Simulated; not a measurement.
# Sb (Fm-3m): relaxation of cell and atoms with PBEsol

Aim: the relaxation of cell and atoms of Sb with PBEsol.

Program: an electronic-structure code. These are calculated values, not measurements. Logs are shortened: lines on timing, memory, paths and dates and some standing lists are left out, and cuts for length are marked.

### Step 1. The crystal as given

It takes space group Fm-3m (No. 225, cubic). Conventional cell: a = 4.742 Å, b = 4.742 Å, c = 4.742 Å, α = 90.00°, β = 90.00°, γ = 90.00°. Around Sb (site symmetry m-3m) lie 12 Sb at 3.35 Å.

This isn't the form of Sb at room conditions, which is rhombohedral.

### Step 2. Relaxation of cell and atoms, PBEsol, target pressure 30 GPa, at which the enthalpy is minimised

Contents of input.yaml:

```yaml
crystal:
  lattice:
    - [0.0, 2.3712425216, 2.3712425216]
    - [2.3712425216, 0.0, 2.3712425216]
    - [2.3712425216, 2.3712425216, 0.0]
  atoms:
    - { symbol: Sb, position: [0.0, 0.0, 0.0] }
hamiltonian:
  xc: pbesol
  pseudopotentials: { kind: paw }
kpoints:
  mp_grid: { grid: [10, 10, 10] }
scf:
  occupations: { method: fermi_dirac, width: 0.05 }
output:
  forces: true
  stress: true
  eigenvalues: true
relax:
  f_tol: 0.01
  max_steps: 40
  cell: { stress_tol: 0.05, p_target: 30.0 }
```

Potentials or basis: built-in PAW.

On the command line:

```sh
$ dft run input.yaml --threads 2 --pin off --max-ram 5632MiB --backend cpu --events-out ev --progress --plain --runs-dir out
```

What it wrote:

```text
Warning: RAYON_NUM_THREADS=2 ignored (pool sized by the plan → 2); use --threads N
Engine: dft, aarch64-unknown-linux-gnu
Pseudopotentials: kind: paw
Pseudopotential: Sb, paw, valence charge 15, recommended cutoff 420 eV (normal), Sb.paw
Functional definition: PBEsol
  exchange = pbesol_x
  correlation = pbesol_c
Crystal: 1 atoms, lattice volume = 26.666 Å³
Basis set: ecut = 420 eV, 531 PW (Γ), exchange–correlation on 48×48×48 points (8 copies of the dense FFT grid, shifted against one another)
Bands: 12, of which v1, the nominal top of the filled ones, is band 8 counted from 1 (7 counted from 0)
Symmetry: 48 space group operations
Space group: Fm-3m (ITA 225), of the structure as read, at distance tolerance 3.0e-5 Å
k-points: 47 of 1000
Non-local potential: Sb, projectors of the file, l = 0: 2, l = 1: 2, l = 2: 2, l = 3: 2
PAW form: soft (Blöchl's): semilocal exchange-correlation on the pseudo side does not see the compensation charge
PAW frozen core: Sb, regenerated for the run's functional, and the local potential with it (the file was generated under x = pbe(κ = 0.804, μ = 0.2195149727645171), c = pbe(β = 0.06672455060314922))
PAW one-centre angular grid: Sb, 590 points (default); XC on 64 Gauss nodes
Initial density: superposition of atomic densities (neutral atoms: chi_scale 0, normalization atom), corrected by the library's trained network
Initial wavefunctions: pseudopotential atomic-orbital guess
Functional: x = pbesol(κ = 0.804, μ = 0.12345679012345678), c = pbesol(β = 0.046)
SCF iter   1: F=—  HF=-6407.818620 eV  |F-HF|=—  |Δ(HF+E_count)|=         —  Δρ=2.44e-3  dr2=8.69e-4  ethr=1.77e-3  ⟨swp⟩=5.9  Hψ=3342  notcnv=0
preconditioner: auto → none  [metal: Δε(μ)=0.094 eV  Ē_g=12.618 eV  σ=0.050 eV  W_gap=0.44  n_scr=8 (ndim 8)  ℏωp=16.1 eV  f_vac=0.000  D(μ)=0.85/eV (n_scr^D=8)  sad-step TF]
SCF iter   2: F=—  HF=-6407.817694 eV  |F-HF|=—  |Δ(HF+E_count)|=   9.25e-4  Δρ=1.53e-3  dr2=4.31e-4  ethr=5.79e-6  ⟨swp⟩=2.2  Hψ=1098  notcnv=0
SCF iter   3: F=—  HF=-6407.817644 eV  |F-HF|=—  |Δ(HF+E_count)|=   5.06e-5  Δρ=7.98e-4  dr2=1.32e-4  ethr=2.87e-6  ⟨swp⟩=2.0  Hψ=886  notcnv=0  defer=4
SCF iter   4: F=—  HF=-6407.817543 eV  |F-HF|=—  |Δ(HF+E_count)|=   1.01e-4  Δρ=1.91e-4  dr2=8.04e-6  ethr=8.80e-7  ⟨swp⟩=2.0  Hψ=878  notcnv=0  defer=2
SCF iter   5: F=—  HF=-6407.817537 eV  |F-HF|=—  |Δ(HF+E_count)|=   6.59e-6  Δρ=3.83e-5  dr2=2.93e-7  ethr=5.36e-8  ⟨swp⟩=2.0  Hψ=885  notcnv=0  defer=2
SCF iter   6: F=-6407.817536 eV  HF=-6407.817536 eV  |F-HF|=5.46e-10  |Δ(HF+E_count)|=   2.49e-7  Δρ=1.41e-6  dr2=2.84e-10  ethr=6.67e-10  ⟨swp⟩=6.9  Hψ=2748  notcnv=0
SCF 1 converged in 6 iterations: F = -6407.817536 eV  dr2 = 2.84e-10
relax step   1: F+E_penalty+E_count = -6407.81753642 eV  Δ(F+E_penalty+E_count) = +0.000e0 eV  max|allowed force component| = 0.000e0 eV/Å  Δτ_max = 0.0000 Å  P = -1.200 GPa  Ω = 26.666 Å³  (6 SCF iters, dr2 threshold 1.00e-7 eV, accepted)
Crystal: 1 atoms, lattice volume = 22.953 Å³
Basis set: ecut = 420 eV, 459 PW (Γ), exchange–correlation on 48×48×48 points (8 copies of the dense FFT grid, shifted against one another)
Initial density: handed on by an earlier stage of this run
Initial wavefunctions: those handed on with the density
[... 40 lines left out ...]
preconditioner: auto → none  [insulator: Δε(μ)=0.262 eV  Ē_g=30.050 eV  σ=0.050 eV  W_gap=0.76  n_scr=8 (ndim 8)  ℏωp=31.9 eV  f_vac=0.000  D(μ)=0.27/eV (n_scr^D=0)  ε∞_Penn≈2.1]
SCF iter   2: F=—  HF=-6407.396970 eV  |F-HF|=—  |Δ(HF+E_count)|=   1.93e-6  Δρ=1.23e-4  dr2=3.11e-7  ethr=8.53e-9  ⟨swp⟩=1.5  Hψ=615  notcnv=0
SCF iter   3: F=—  HF=-6407.396971 eV  |F-HF|=—  |Δ(HF+E_count)|=   8.00e-7  Δρ=5.74e-6  dr2=2.13e-9  ethr=2.08e-9  ⟨swp⟩=2.5  Hψ=787  notcnv=0
SCF iter   4: F=—  HF=-6407.396971 eV  |F-HF|=—  |Δ(HF+E_count)|=   1.30e-9  Δρ=9.90e-7  dr2=1.98e-10  ethr=1.42e-11  ⟨swp⟩=2.0  Hψ=913  notcnv=0
SCF iter   5: F=-6407.396971 eV  HF=-6407.396971 eV  |F-HF|=1.82e-12  |Δ(HF+E_count)|=  1.51e-10  Δρ=6.40e-8  dr2=2.69e-13  ethr=1.00e-12  ⟨swp⟩=4.0  Hψ=2435  notcnv=0
SCF 6 converged in 5 iterations: F = -6407.396971 eV  dr2 = 2.69e-13
relax step   6: F+E_penalty+E_count = -6407.39697099 eV  Δ(F+E_penalty+E_count) = +1.553e-3 eV  max|allowed force component| = 0.000e0 eV/Å  Δτ_max = 0.0000 Å  P = +29.962 GPa  Ω = 20.318 Å³  stress off target by 3.82e-2 GPa  SCF on the basis re-selected at this cell (its energy is not comparable with the rows above)  (5 SCF iters)
basis re-selected at this cell: Δ(F+E_penalty+E_count) = +1.553e-3 eV, ΔP = -0.030 GPa vs the last step (what re-selecting the basis moved, of the pressure what is left beyond the Pulay correction that the steps carried, after the strain that the cell walked since its last selection, with what the two solves' SCF thresholds leave and, on support functions, any second-order correction that the steps lacked; it is no measure of the basis error at this ecutwfc). This SCF's stress stands 3.82e-2 GPa from its target on what of the cell is left free (relax.cell.stress_tol is 5.00e-2 GPa) and its largest allowed force component is 0.00e0 eV/Å (relax.f_tol is 1.00e-2 eV/Å): within both
SCF converged after 5 iterations
Free energy (F): -6407.396971 eV
Harris-Foulkes:  -6407.396971 eV  (|F-HF|=1.82e-12)
Internal energy: -6407.394582 eV  (E = F + TS)
E sigma→0 (E₀):  -6407.395776 eV
Entropy (-TS):   -0.002389 eV (-2.389 meV/atom)
Fermi energy:    16.681543 eV
--- Per-component energies (eV) ---
  E_band       = -74.488023
  E_kinetic    = 212.916032
  E_local      = -1203.353260  (includes V_loc(G=0)·N_el)
  E_nonlocal   = 364.718965
  E_hartree    = 572.682426
  E_xc         = -140.389774
  E_vxc        = -100.406853  (∫ρ·V_xc dr)
  E_paw        = -4499.610726  (= ΣΔE_a)
  E_vpaw       = -493.727738  (= ΣTr[D̂ρ^β])
  E_aug_tail   = -0.000002  (compensation charges beyond the density's cutoff)
  E_ewald      = -1714.690099
  E_core_change = 0.331857  (= ΣΔE_core)
  E_smearing   = -0.002389  (= −TS)
  E_closure    = -0.000000  (closes the sum)
  Σ components = -6407.396971   (vs F -6407.396971, Δ=0.00e0)
--- Forces (eV/Å), atoms counted from 1 ---
  atom   1  Sb    -0.00000000    -0.00000000     0.00000000
  max |Σ_I F_I| component: 8.22e-32 eV/Å
--- Stress (GPa, compression-positive) ---
       29.961767       0.000000       0.000000
        0.000000      29.961767       0.000000
        0.000000       0.000000      29.961767
  P = ⅓ Tr σ = 29.9618 GPa (299.618 kbar)
--- Band table (eV; the first three rows and the last of 47) ---
  k-point 0: bands = ["-12.7838", "-12.7838", "-12.7838", "-12.6761", "-12.6761", "1.1746", "24.2996", "24.2996", "24.2996", "26.6667", "28.6021", "28.6021"]
  k-point 1: bands = ["-12.7826", "-12.7732", "-12.7732", "-12.6759", "-12.6759", "1.4299", "21.7679", "23.8812", "23.8812", "26.1756", "29.3063", "29.3063"]
  k-point 2: bands = ["-12.7804", "-12.7567", "-12.7567", "-12.6641", "-12.6641", "2.1975", "17.8396", "23.1016", "23.1016", "26.0208", "29.6995", "29.6995"]
  k-point 46: bands = ["-12.7824", "-12.7643", "-12.6746", "-12.6278", "-12.5493", "9.7104", "11.5652", "13.3295", "14.4997", "27.0068", "27.0249", "31.1495"]
--- Relaxed structure (5 steps of the walk, 5 accepted, 1 SCFs on fresh bases) ---
  F+E_penalty+E_count = -6407.39697099 eV   max|allowed force component| = 0.000e0 eV/Å   (the final SCF, on the basis selected at the relaxed cell)
  cell:  # Å, volume = 20.3177 Å³
    - [4.0890361484210366e-33, 2.165783106130924, 2.165783106130924]
    - [2.165783106130924, 4.27374320056885e-33, 2.165783106130924]
    - [2.165783106130924, 2.165783106130924, 2.9744234242028003e-33]
  atoms:
    - { symbol: Sb, position: [0.0, 0.0, 0.0] }
```

Run time: 3.8 s. Hardware: 2 threads of Arm Neoverse V1, shared host; peak memory 0.29 GiB.

Results:

```yaml
Free_energy: -6407.3970 eV
Relaxed_volume: 20.32 Å³/atom
Relaxed_cell: a = 3.063 Å, b = 3.063 Å, c = 3.063 Å, α = 60.00°, β = 60.00°, γ = 60.00°
Space_group_after_relaxing_to_0.05_Å: Fm-3m (No. 225)
Energy_change_on_relaxing_the_enthalpy_is_what_falls: +420.6 meV/atom
Ionic_steps: 6
Pressure_after_relaxing: 30.0 GPa
Band_gap_on_the_k_mesh: none (metal or under the smearing width)
```

Step by step:
```tsv
step	energy change (eV)	largest force (eV/Å)	volume (Å³)
1	0.0000	0.0000	26.67
2	0.0964	0.0000	22.95
3	0.5689	0.0000	19.60
4	0.3986	0.0000	20.43
5	0.4190	0.0000	20.32
6	0.4206	0.0000	20.32
```

Final structure:
```
Sb
1.0
     0.00000    2.16578    2.16578
     2.16578    0.00000    2.16578
     2.16578    2.16578    0.00000
Sb
1
Direct
  0.00000 0.00000 0.00000
```

Levels at points of the mesh, in eV from the Fermi level:
| k point | band 5 | band 6 | band 7 | band 8 | band 9 | band 10 |
| --- | --- | --- | --- | --- | --- | --- |
| (0.00, 0.00, 0.00) | -29.36 | -15.51 | 7.62 | 7.62 | 7.62 | 9.99 |
| (0.00, 0.00, -0.50) | -29.26 | -9.94 | -7.83 | 5.13 | 5.13 | 9.42 |
| (0.00, -0.50, -0.50) | -29.23 | -7.43 | -6.61 | 0.41 | 0.41 | 4.66 |

Caveat: the volume moved by over 15 %; the plane-wave basis is chosen anew once the cell has moved, so the energies of steps on either side of that aren't comparable; the PAW data sets come from PBE, with cores solved anew for the run's functional, which leaves a small shift of forces and pressure.
